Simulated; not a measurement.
Crystal: CrBr2.

```
CELL_PARAMETERS angstrom
3.74467 -1.83106 0.00000
3.74467 1.83106 0.00000
-0.72685 0.00000 6.46595
ATOMIC_POSITIONS crystal
Br 0.35423 0.35423 0.76677
Br 0.64577 0.64577 0.23323
Cr 0.00000 0.00000 0.00000
```

The cell is a database's computed one.

Base run:

```yaml
Program: an electronic-structure code
Functional: r2SCAN
Potentials_or_basis: built-in PAW
Cutoff: "500 eV (not typed: the program's choice for these potentials)"
k_mesh: 8 × 8 × 4
Occupations: fermi-dirac, width 0.05 eV
Spin: collinear spin, ferromagnetic start
Starting_moments: "[0.0, 0.0, 3.0] μB"
```

Its results: band gap on the k mesh 1.07 eV, indirect (least direct gap 1.25 eV); pressure -0.7 GPa; net moment 4.00 μB per cell; site moments Br -0.02; Cr +3.57 μB; largest force 0.098 eV/Å.

Task: The run is repeated on the same cell with these changes: functional from r2SCAN to r2SCAN50; k mesh from 8 × 8 × 4 to 4 × 4 × 2. What comes out?

Result: Band gap on the k mesh 7.42 eV, indirect (least direct gap 7.81 eV); pressure -0.2 GPa; net moment 4.00 μB per cell; site moments Br -0.01; Cr +3.63 μB; largest force 0.107 eV/Å.

Several settings changed at once, so the effect can't be laid on one alone.

Caveats: some runs use coarse meshes; the magnetic or orbital state may not be the lowest; the PAW data sets come from PBE, with cores solved anew for the run's functional, which leaves a small shift of forces and pressure; the thresholds are loose for stress (some runs).

Wall times with 3 atoms in the input: r2SCAN band structure, 20 s on 2 threads of Intel Xeon 6975P-C (Granite Rapids); r2SCAN50 band structure, 12 min on 2 threads of Intel Xeon Platinum 8488C (Sapphire Rapids). Launch command: `dft run input.yaml --threads 2 --pin off --max-ram 5632MiB --backend cpu --events-out ev --progress --plain --runs-dir out`. This isn't a like-for-like benchmark. The hosts were shared with other jobs. The program was a development build.
